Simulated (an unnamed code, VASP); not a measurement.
# Ni2Ge in VASP and in the unnamed code

```
CELL_PARAMETERS angstrom
4.02754 0.00000 0.00000
-2.01377 3.48795 0.00000
0.00000 0.00000 5.10109
ATOMIC_POSITIONS crystal
Ni 0.66667 0.33333 0.25000
Ni 0.33333 0.66667 0.75000
Ni 0.00000 0.00000 0.00000
Ni 0.00000 0.00000 0.50000
Ge 0.66667 0.33333 0.75000
Ge 0.33333 0.66667 0.25000
```

The cell comes from a database or a generator and needn't be the stable form of this composition.

Alike in both runs: task single point; functional PBE; k mesh 12 × 12 × 8; occupations gaussian, width 0.1 eV; no spin polarisation.

```csv
,VASP,unnamed code
version,VASP 6.6.1,unnamed code
potentials or method,"VASP PAW PBE potentials, release 64 (Ni, Ge_d)","scalar-relativistic, plane waves, PAW"
plane-wave cutoff (eV),520,420
valence electrons in the cell,68,100
```

|  | VASP | unnamed code | unnamed code less VASP |
| --- | --- | --- | --- |
| gap on the k mesh at the Fermi level (eV) | none | none | - |
| pressure (GPa) | 0.0 | 0.0 | -0.05 |
| largest component of the traceless stress (GPa) | 0.10 | 0.01 | -0.089 |

A gap of «none» marks a metal or a gap that the smearing closes. The functional is the same, so the differences come from potentials, cutoffs and numerics. The two sets of potentials don't hold the same shells in valence.

Spin polarisation is off, so any magnetic state and its effect on volume and gap are missing.

Cost of the runs:

|  | VASP | unnamed code |
| --- | --- | --- |
| wall time | not given | 106 s |
| run on | 1 core | 1 thread |
| processor | AMD EPYC 7R43 (Zen 3) | Intel Xeon Platinum 8375C (Ice Lake) |
| launch command | `mpirun -np 1 vasp_std > vasp.out` | `dft run input.yaml --threads 1 --pin off --max-ram 2560MiB --backend cpu --events-out ev --progress --plain --runs-dir out` |

Each time is that of a single run on a shared host, so it is rough. A run may also have computed things that aren't shown. The unnamed code was a development build.
